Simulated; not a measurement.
All numbers below come from DFT PBE, scalar-relativistic, plane waves, PAW. Settings: cutoff 420 eV, Γ-centred meshes spaced at most about 0.3 Å⁻¹, and about 0.25 Å⁻¹ or finer for metals (2π included), Gaussian smearing. Spin is collinear.

All energies are static (0 K, no zero-point motion).

Two forms of ScCo2 were relaxed alike.

A. (parallel moments up to 1.3 μB, with smaller opposite ones on Sc)

Space group P4/mmm (No. 123). a = 3.504 Å, b = 3.504 Å, c = 4.378 Å, α = 90.00°, β = 90.00°, γ = 90.00°
```tsv
atom	site	symmetry	x	y	z
Sc	1a	4/mmm	0.0000	0.0000	0.0000
Co	1d	4/mmm	0.5000	0.5000	0.5000
Co	1c	4/mmm	0.5000	0.5000	0.0000
```

B. (parallel moments up to 1.3 μB, with smaller opposite ones on Sc)

Space group P4mm (No. 99). a = 3.494 Å, b = 3.494 Å, c = 8.168 Å, α = 90.00°, β = 90.00°, γ = 90.00°
```csv
atom,site,symmetry,x,y,z
Sc,1a,4mm,0.0000,0.0000,0.2223
Sc,1b,4mm,0.5000,0.5000,0.6531
Co,2c,2mm.,0.0000,0.5000,0.9801
Co,1a,4mm,0.0000,0.0000,0.7996
Co,1a,4mm,0.0000,0.0000,0.5242
```

Question: Which form is favoured at zero pressure, and by what margin per atom?

Answer: B is lower, by 0.36 eV/atom. A has space group P4/mmm (No. 123), 17.9 Å³/atom and no gap on its mesh; B has space group P4mm (No. 99), 16.6 Å³/atom and no gap. Counting all near atoms (those within 1.25 times the shortest distance at each site; a plus sign parts nearer from farther groups; a slash parts the counts of unlike sites), A has Sc 4, Co 2/2+4 and B has Sc 5/8+4, Co 6/8/5+4. The denser one is the lower, and pressure would at first widen the difference. Even the lower one lies +0.18 eV/atom against the reference forms of the elements (uncorrected), so neither is stable at this level. In A, around Sc lie 4 Co at 2.48 Å, 8 Co at 3.31 Å and 4 Sc at 3.50 Å; around Co on its first site lie 2 Co at 2.19 Å; Co on its second site is surrounded by 2 Co at 2.19 Å and 4 Sc at 2.48 Å. In B, Sc on its first site is surrounded by 1 Co at 2.47 Å, 4 Co at 2.64 Å, 1 Co at 3.45 Å and 4 Sc at 3.49 Å; around Sc on its second site lie 8 Co at 2.69–2.74 Å, 4 Co at 3.19 Å and 4 Sc at 3.49 Å; Co on a site of symmetry 2mm has 2 Co at 2.29 Å, 4 Co at 2.47 Å, 2 Sc at 2.64 Å and 2 Sc at 3.19 Å; 2 more sites not described. Both come from invented guesses. The lowest form computed isn't among them: it has the cubic Laves (C15) type, space group Fd-3m (No. 227), 13.7 Å³/atom, is reached from a cell as deposited in COD and lies 0.54 eV/atom below the best shown.

The magnetic state reached may not be the lowest. Cells relaxed within their symmetry can be saddle points. Some candidate types were left out of the draw beforehand, so a known form may be missing.
